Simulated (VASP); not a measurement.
# BaZrO3 (Pm-3m) in VASP: further runs

Aim: see how the results for BaZrO3 move with the level of theory and the settings. Levels: PBEsol, LDA. Tasks: relaxation of cell and atoms.

Program: VASP 6.6.1. These are calculated values, not measurements. Logs are shortened: lines on timing, memory, paths and dates and some standing lists are left out, and cuts for length are marked.

## (1) The structure

Symmetry: Pm-3m, No. 221, cubic system. Conventional cell: a = 4.212 Å, b = 4.212 Å, c = 4.212 Å, α = 90.00°, β = 90.00°, γ = 90.00°. Ba (site symmetry m-3m) is surrounded by 12 O at 2.98 Å. Zr (site symmetry m-3m) has 6 O at 2.11 Å as nearest neighbours. Around O (site symmetry 4/mmm) lie 2 Zr at 2.11 Å.

The cell is a database's computed one.

## (2) Relaxation of cell and atoms, PBEsol

The input, INCAR:

```
SYSTEM = BaZrO3
PREC = Accurate
ENCUT = 600
EDIFF = 1E-7
ISMEAR = 0
SIGMA = 0.02
LREAL = .False.
LASPH = .True.
NELM = 60
ALGO = Normal
ISIF = 3
LWAVE = .False.
LCHARG = .False.
GGA = PS
IBRION = 2
NSW = 90
EDIFFG = -0.005
```

The input, KPOINTS:

```
Automatic mesh
0
Gamma
  6 6 6
  0 0 0
```

The input, POSCAR:

```
BaZrO3
1.0
    4.2123871500      0.0000000000      0.0000000000
    0.0000000000      4.2123871500      0.0000000000
    0.0000000000      0.0000000000      4.2123871500
Ba Zr O
1 1 3
Direct
    0.0000000000      0.0000000000      0.0000000000
    0.5000000000      0.5000000000      0.5000000000
    0.5000000000      0.0000000000      0.5000000000
    0.5000000000      0.5000000000      0.0000000000
    0.0000000000      0.5000000000      0.5000000000
```

Potentials or basis: VASP PAW PBE potentials, release 64 (Ba_sv, Zr_sv, O).

Started as:

```
$ cat potpaw_PBE.64/Ba_sv/POTCAR potpaw_PBE.64/Zr_sv/POTCAR potpaw_PBE.64/O/POTCAR > POTCAR
$ mpirun -np 1 vasp_std > vasp.out
```

OUTCAR:

```text
SYSTEM = BaZrO3
   PREC = Accurate
   ENCUT = 600
   EDIFF = 1E-7
   ISMEAR = 0
   LREAL = .False.
   LASPH = .True.
   NELM = 60
   ISIF = 3
   GGA = PS
   IBRION = 2
   NSW = 90
   EDIFFG = -0.005

 ion  position               nearest neighbor table
   1  0.000  0.000  0.000-   3 2.98   4 2.98   5 2.98   3 2.98   5 2.98   4 2.98   5 2.98   5 2.98
                             3 2.98   4 2.98   3 2.98   4 2.98   2 3.65   2 3.65   2 3.65   2 3.65
   2  0.500  0.500  0.500-   3 2.11   4 2.11   5 2.11   4 2.11   3 2.11   5 2.11   1 3.65   1 3.65
                             1 3.65   1 3.65   1 3.65   1 3.65   1 3.65   1 3.65
   3  0.500  0.000  0.500-   2 2.11   2 2.11   1 2.98   1 2.98   1 2.98   1 2.98
   4  0.500  0.500  0.000-   2 2.11   2 2.11   1 2.98   1 2.98   1 2.98   1 2.98
   5  0.000  0.500  0.500-   2 2.11   2 2.11   1 2.98   1 2.98   1 2.98   1 2.98

  LATTYP: Found a simple cubic cell.
 ALAT       =     4.2123871500

  Lattice vectors:

 A1 = (   4.2123871500,   0.0000000000,   0.0000000000)
 A2 = (   0.0000000000,   4.2123871500,   0.0000000000)
 A3 = (   0.0000000000,   0.0000000000,   4.2123871500)

Analysis of symmetry for initial positions (statically):
=====================================================================
 Subroutine PRICEL returns:
 Original cell was already a primitive cell.

 Routine SETGRP: Setting up the symmetry group for a
 simple cubic supercell.

 Subroutine GETGRP returns: Found 48 space group operations
 (whereof 48 operations were pure point group operations)
 out of a pool of 48 trial point group operations.

The static configuration has the point symmetry O_h .

Analysis of symmetry for dynamics (positions and initial velocities):
=====================================================================
 Subroutine PRICEL returns:
 Original cell was already a primitive cell.

 Routine SETGRP: Setting up the symmetry group for a
 simple cubic supercell.

 Subroutine GETGRP returns: Found 48 space group operations
 (whereof 48 operations were pure point group operations)
 out of a pool of 48 trial point group operations.

The dynamic configuration has the point symmetry O_h .

 Subroutine INISYM returns: Found 48 space group operations
 (whereof 48 operations are pure point group operations),
 and found     1 'primitive' translations

----------------------------------------------------------------------------------------

                                     Primitive cell

  volume of cell :      74.7455

  direct lattice vectors                    reciprocal lattice vectors
     4.212387150  0.000000000  0.000000000     0.237395084  0.000000000  0.000000000
     0.000000000  4.212387150  0.000000000     0.000000000  0.237395084  0.000000000
     0.000000000  0.000000000  4.212387150     0.000000000  0.000000000  0.237395084

  length of vectors
     4.212387150  4.212387150  4.212387150     0.237395084  0.237395084  0.237395084

  position of ions in fractional coordinates (direct lattice)
     0.000000000  0.000000000  0.000000000
     0.500000000  0.500000000  0.500000000
     0.500000000  0.000000000  0.500000000
     0.500000000  0.500000000  0.000000000
     0.000000000  0.500000000  0.500000000

  ion indices of the primitive-cell ions
   primitive index   ion index
                 1           1
                 2           2
                 3           3
                 4           4
                 5           5

----------------------------------------------------------------------------------------

 KPOINTS: Automatic mesh

Automatic generation of k-mesh.
 Grid dimensions read from file:
 generate k-points for:    6    6    6

 Generating k-lattice:

  Cartesian coordinates                     Fractional coordinates (reciprocal lattice)
     0.039565847  0.000000000  0.000000000     0.166666667  0.000000000  0.000000000
     0.000000000  0.039565847  0.000000000     0.000000000  0.166666667  0.000000000
     0.000000000  0.000000000  0.039565847     0.000000000  0.000000000  0.166666667

  Length of vectors
     0.039565847  0.039565847  0.039565847

  Shift w.r.t. Gamma in fractional coordinates (k-lattice)
     0.000000000  0.000000000  0.000000000

 Subroutine IBZKPT returns following result:
 ===========================================

 Found     20 irreducible k-points:

 Following reciprocal coordinates:
            Coordinates               Weight
  0.000000  0.000000  0.000000      1.000000
  0.166667  0.000000  0.000000      6.000000
  0.333333  0.000000  0.000000      6.000000
  0.500000  0.000000  0.000000      3.000000
  0.166667  0.166667  0.000000     12.000000
  0.333333  0.166667  0.000000     24.000000
[... 12 lines left out ...]
  0.500000  0.500000  0.333333      6.000000
  0.500000  0.500000  0.500000      1.000000
   k-points           NKPTS =     20   k-points in BZ     NKDIM =     20   number of bands    NBANDS=     24
   number of dos      NEDOS =    301   number of ions     NIONS =      5
   total plane-waves  NPLWV =  46656
   dimension x,y,z NGX =    36 NGY =   36 NGZ =   36
   dimension x,y,z NGXF=    72 NGYF=   72 NGZF=   72
   ions per type =               1   1   3
   NGX,Y,Z   is equivalent  to a cutoff of  14.21, 14.21, 14.21 a.u.
   NGXF,Y,Z  is equivalent  to a cutoff of  28.42, 28.42, 28.42 a.u.
 SYSTEM =  BaZrO3
   PREC   = accura    normal or accurate (medium, high low for compatibility)
   ISTART =      0    job   : 0-new  1-cont  2-samecut
   ICHARG =      2    charge: 1-file 2-atom 10-const
   ISPIN  =      1    spin polarized calculation?
   LNONCOLLINEAR =      F non collinear calculations
   LSORBIT =      F    spin-orbit coupling
   LASPH  =      T    aspherical Exc in radial PAW
   ENCUT  =  600.0 eV  44.10 Ry    6.64 a.u.   8.41  8.41  8.41*2*pi/ulx,y,z
   NELM   =     60;   NELMIN=  2; NELMDL= -5     # of ELM steps
   EDIFF  = 0.1E-06   stopping-criterion for ELM
   LREAL  =      F    real-space projection
   EDIFFG = -.5E-02   stopping-criterion for IOM
   NSW    =     90    number of steps for IOM
   IBRION =      2    ionic relax: 0-MD 1-quasi-New 2-CG
   NFREE  =      1    steps in history (QN), initial steepest desc. (CG)
   ISIF   =      3    stress and relaxation
   ISYM   =      2    0-nonsym 1-usesym 2-fastsym
   POTIM  = 0.5000    time-step for ionic-motion
   TEBEG  =    0.0;   TEEND  =   0.0 temperature during run
   PSTRESS=    0.0 pullay stress
   NELECT =      40.0000    total number of electrons
   NUPDOWN=      -1.0000    fix difference up-down
   EMIN   =  10.00;   EMAX   =-10.00  energy-range for DOS
   EFERMI =   0.00;   METHOD = LEGACY
   ISMEAR =     0;   SIGMA  =   0.02  broadening in eV -4-tet -1-fermi 0-gaus
   EFERMI_NEDOS =   21; number of points for ismear=-14 and -15
   IALGO  =     38    algorithm
   IMIX   =      4    mixing-type and parameters
     AMIX     =   0.40;   BMIX     =  1.00
     AMIX_MAG =   1.60;   BMIX_MAG =  1.00
  volume/ion in A,a.u.               =      14.95       100.88
  Fermi-wavevector in a.u.,A,eV,Ry     =   1.329127  2.511686 24.035768  1.766579
  Thomas-Fermi vector in A             =   2.458313
   LORBIT       =      0    0 simple, 1 ext, 2 COOP (PROOUT), +10 PAW based schemes
   GGA     = PS    functional components
   LHFCALC =     F    Hartree Fock is set to
   AEXX    =    0.0000 exact exchange contribution
   IVDW    =     0    specifies the selected vdW correction
   LEPSILON=     F    determine dielectric tensor
   LRPA    =     F    only Hartree local field effects (RPA)
 conjugate gradient relaxation of ions
 non-spin polarized calculation
 Gauss-broadening in eV      SIGMA  =   0.02
  energy-cutoff  :      600.00
  volume of cell :       74.75
 maximum number of plane-waves:      2517
 NGX is ok and might be reduce to    36
   NGX = 17   NGY = 17   NGZ = 17

--------------------------------------- Ionic step        1  -------------------------------------------

 number of electron      40.0000018 magnetization

 Free energy of the ion-electron system (eV)
  ---------------------------------------------------
  ext. energy  EPLUGINS =         0.00000000
  ---------------------------------------------------
  free energy    TOTEN  =       -43.62169332 eV

  energy without entropy =      -43.62169332  energy(sigma->0) =      -43.62169332

------------------------ aborting loop because EDIFF is reached ----------------------------------------

  FORCE on cell =-STRESS in cart. coord.  units (eV):
  Direction    XX          YY          ZZ          XY          YZ          ZX
  --------------------------------------------------------------------------------------
  -------------------------------------------------------------------------------------
  Total       -1.2052802     -1.2052802     -1.2052802      0.0000000      0.0000000     -0.0000000
  in kB      -25.8353148    -25.8353148    -25.8353148      0.0000000      0.0000000     -0.0000000
  external PRESSURE =     -25.8353148 kB  Pullay stress =       0.0000000 kB

 VOLUME and BASIS-vectors are now :
 -----------------------------------------------------------------------------
  energy-cutoff  :      600.00
  volume of cell :       74.75
      direct lattice vectors                 reciprocal lattice vectors
     4.212387150  0.000000000  0.000000000     0.237395084  0.000000000  0.000000000
     0.000000000  4.212387150  0.000000000     0.000000000  0.237395084  0.000000000
     0.000000000  0.000000000  4.212387150     0.000000000  0.000000000  0.237395084
[... 40 lines left out ...]
 POSITION                                       TOTAL-FORCE (eV/Angst)
 -----------------------------------------------------------------------------------
      0.00000      0.00000      0.00000        -0.000000     -0.000000      0.000000
      2.08170      2.08170      2.08170         0.000000      0.000000      0.000000
      2.08170      0.00000      2.08170         0.000000      0.000000      0.000000
      2.08170      2.08170     -0.00000        -0.000000     -0.000000      0.000000
      0.00000      2.08170      2.08170         0.000000      0.000000      0.000000
 -----------------------------------------------------------------------------------
    total drift:                                0.000000      0.000000      0.000000

  FREE ENERGIE OF THE ION-ELECTRON SYSTEM (eV)
  ---------------------------------------------------
  free  energy   TOTEN  =       -43.6186197721 eV

  energy  without entropy=      -43.6186197721  energy(sigma->0) =      -43.61861977

--------------------------------------- Ionic step        3  -------------------------------------------

 number of electron      40.0000009 magnetization

 Free energy of the ion-electron system (eV)
  ---------------------------------------------------
  ext. energy  EPLUGINS =         0.00000000
  ---------------------------------------------------
  free energy    TOTEN  =       -43.63170983 eV

  energy without entropy =      -43.63170983  energy(sigma->0) =      -43.63170983

 E-fermi :   3.7444     XC(G=0): -11.0286

 val. band max:        3.6428550055   @ k =   0.5000   0.5000   0.5000
 cond. band min:       6.7536453812   @ k =   0.0000   0.0000   0.0000
 fundamental gap:      3.1107903757
 Fermi energy:         3.7443853706

 k-point     1 :       0.0000    0.0000    0.0000
  band No.  band energies     occupation
      1     -43.2235      2.00000
      2     -21.5920      2.00000
      3     -21.4356      2.00000
      4     -21.4356      2.00000
      5     -21.4356      2.00000
      6     -12.6485      2.00000
[... 16 lines left out ...]
     23       6.7536      0.00000
     24       8.1884      0.00000
[... 533 lines left out ...]
 POSITION                                       TOTAL-FORCE (eV/Angst)
 -----------------------------------------------------------------------------------
      0.00000      0.00000      0.00000        -0.000000     -0.000000      0.000000
      2.09468      2.09468      2.09468         0.000000      0.000000      0.000000
      2.09468      0.00000      2.09468         0.000000      0.000000      0.000000
      2.09468      2.09468     -0.00000        -0.000000     -0.000000      0.000000
      0.00000      2.09468      2.09468         0.000000      0.000000      0.000000
 -----------------------------------------------------------------------------------
    total drift:                                0.000000      0.000000      0.000000

  FREE ENERGIE OF THE ION-ELECTRON SYSTEM (eV)
  ---------------------------------------------------
  free  energy   TOTEN  =       -43.6317098291 eV

  energy  without entropy=      -43.6317098291  energy(sigma->0) =      -43.63170983

 reached required accuracy - stopping structural energy minimisation
```

Run time: 50 s. Hardware: 1 thread of Intel Xeon 6975P-C (Granite Rapids), shared host; peak memory 0.24 GiB.

Results:

```
Free energy                            : -43.6317 eV
Relaxed volume                         : 14.71 Å³/atom
Relaxed cell                           : a = 4.189 Å, b = 4.189 Å, c = 4.189 Å, α = 90.00°, β = 90.00°, γ = 90.00°
Space group after relaxing (to 0.05 Å) : Pm-3m (No. 221)
Energy gained by relaxing              : 2.0 meV/atom
Ionic steps                            : 3
Pressure after relaxing                : 0.0 GPa
Band gap on the k mesh                 : 3.11 eV, indirect (least direct gap 3.33 eV)
```

Step by step:
```
step  energy change (eV)  largest force (eV/Å)  pressure (GPa)  volume (Å³)
   1              0.0000                0.0000           -2.58        74.75
   2              0.0031                0.0000            3.15        72.17
   3             -0.0100                0.0000           -0.01        73.53
```

Final structure:
```xyz
5
Lattice="4.1894 0.0000 0.0000 0.0000 4.1894 0.0000 0.0000 0.0000 4.1894" Properties=species:S:1:pos:R:3 pbc="T T T"
Ba    0.0000    0.0000    0.0000
Zr    2.0947    2.0947    2.0947
O     2.0947    0.0000    2.0947
O     2.0947    2.0947    0.0000
O     0.0000    2.0947    2.0947
```

Caveat: the PAW data sets were made with another functional, which shifts forces and pressure a little; spin-orbit coupling is left out, which moves the levels of the heavy elements. A k mesh can miss the band edges.

## (3) Relaxation of cell and atoms, LDA

Changes to INCAR since step 2:

```diff
@@ -13,3 +13,2 @@
 LCHARG = .False.
-GGA = PS
 IBRION = 2
```

KPOINTS is that of step 2.

POSCAR is that of step 2.

Potentials or basis: VASP PAW LDA potentials, release 64 (Ba_sv, Zr_sv, O).

Started as:

```
$ cat potpaw_LDA.64/Ba_sv/POTCAR potpaw_LDA.64/Zr_sv/POTCAR potpaw_LDA.64/O/POTCAR > POTCAR
$ mpirun -np 1 vasp_std > vasp.out
```

It took 63 s on 1 thread of Intel Xeon 6975P-C (Granite Rapids), shared host; peak memory 0.22 GiB.

It converged, with:

| Quantity | Value |
| --- | --- |
| Free energy | -45.7542 eV |
| Relaxed volume | 14.37 Å³/atom |
| Relaxed cell | a = 4.158 Å, b = 4.158 Å, c = 4.158 Å, α = 90.00°, β = 90.00°, γ = 90.00° |
| Space group after relaxing (to 0.05 Å) | Pm-3m (No. 221) |
| Energy gained by relaxing | 11.7 meV/atom |
| Ionic steps | 6 |
| Pressure after relaxing | 0.0 GPa |
| Band gap on the k mesh | 3.12 eV, indirect (least direct gap 3.31 eV) |

The path:
```tsv
step	energy change (eV)	largest force (eV/Å)	pressure (GPa)	volume (Å³)
1	0.0000	0.0000	-6.28	74.75
2	0.0309	0.0000	9.07	68.58
3	-0.0583	0.0000	-0.08	71.90
4	-0.0583	0.0000	0.06	71.84
5	-0.0583	0.0000	-0.06	71.89
6	-0.0583	0.0000	0.00	71.87
```

Final structure:
```
CELL_PARAMETERS angstrom
4.15766 0.00000 0.00000
0.00000 4.15766 0.00000
0.00000 0.00000 4.15766
ATOMIC_POSITIONS crystal
Ba 0.00000 0.00000 0.00000
Zr 0.50000 0.50000 0.50000
O 0.50000 0.00000 0.50000
O 0.50000 0.50000 0.00000
O 0.00000 0.50000 0.50000
```

Levels at points of the mesh, in eV from the valence-band top:
| k point | band 17 | band 18 | band 19 | band 20 | band 21 | band 22 | band 23 | band 24 |
| --- | --- | --- | --- | --- | --- | --- | --- | --- |
| (0.00, 0.00, 0.00) | -1.04 | -0.19 | -0.19 | -0.19 | 3.12 | 3.12 | 3.12 | 4.54 |
| (0.50, 0.00, 0.00) | -1.80 | -1.80 | -0.41 | -0.41 | 3.60 | 5.82 | 5.82 | 6.43 |
| (0.50, 0.50, 0.00) | -0.93 | -0.93 | -0.72 | -0.08 | 5.78 | 5.78 | 6.53 | 6.62 |
| (0.50, 0.50, 0.50) | -2.57 | 0.00 | 0.00 | 0.00 | 6.01 | 6.01 | 6.01 | 7.18 |

Caveat: spin-orbit coupling is left out, which moves the levels of the heavy elements.
